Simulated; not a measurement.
**SnS: a single-point run**

Aim: a sound single-point run of SnS. The structure is shown as the input types it.

The COD cell was measured well above room temperature, so it is larger than a cold one.

Program: an electronic-structure code. Level of theory: density functional or hybrid calculation with the settings of its input, plane waves. These are calculated values, not measurements.

**1. The structure to begin with**

It takes space group Cmcm (No. 63, orthorhombic). The conventional cell has a = 4.061 Å, b = 11.579 Å, c = 4.065 Å, α = 90.00°, β = 90.00°, γ = 90.00°. Sn (site symmetry m2m) is surrounded by 5 S at 2.57 to 2.89 Å. Around S (site symmetry m2m) lie 5 Sn at 2.57 to 2.89 Å.

Coordinates:

```
Sn S
1.0
     2.03032   -5.78955    0.00000
     2.03032    5.78955    0.00000
     0.00000    0.00000    4.06471
Sn S
2 2
Direct
  0.87475 0.12525 0.25000
  0.12525 0.87475 0.75000
  0.65244 0.34756 0.25000
  0.34756 0.65244 0.75000
```

**2. The calculation**

Contents of input.yaml:

```yaml
crystal:
  lattice:
    - [2.0303195404, -5.7895544641, 0.0]
    - [2.0303195404, 5.7895544641, 0.0]
    - [0.0, 0.0, 4.0647082317]
  atoms:
    - { symbol: Sn, position: [0.874746023, 0.125253977, 0.25] }
    - { symbol: Sn, position: [0.125253977, 0.874746023, 0.75] }
    - { symbol: S, position: [0.6524406361, 0.3475593639, 0.25] }
    - { symbol: S, position: [0.3475593639, 0.6524406361, 0.75] }
kpoints:
  mp_grid: { grid: [4, 4, 4] }
hamiltonian:
  xc: pbe
scf:
  occupations: { method: methfessel_paxton, width: 1.5 }
  n_extra_bands: 5
output:
  forces: true
  stress: true
  eigenvalues: true
```

On the command line:

```
> dft run input.yaml --threads 4 --pin off --max-ram 3686MiB --backend cpu --events-out ev --progress --plain --runs-dir out
```

Q: Will this input give a usable result? If not, why, and what should change?

The program finished normally. That alone doesn't make the input a sound one.

The suspect setting: scf.occupations.width is 1.5. Occupations are smeared over electronvolts, wider than many features of the bands.

To check: set scf.occupations.width to 0.2.

Run times: of two timed runs behind this (inputs of 4 atoms), the shorter took 0.57 s of wall time and the longer 0.62 s, on 4 threads of AMD EPYC 9R45 (Zen 5). The hosts were shared, and the program was a development build.
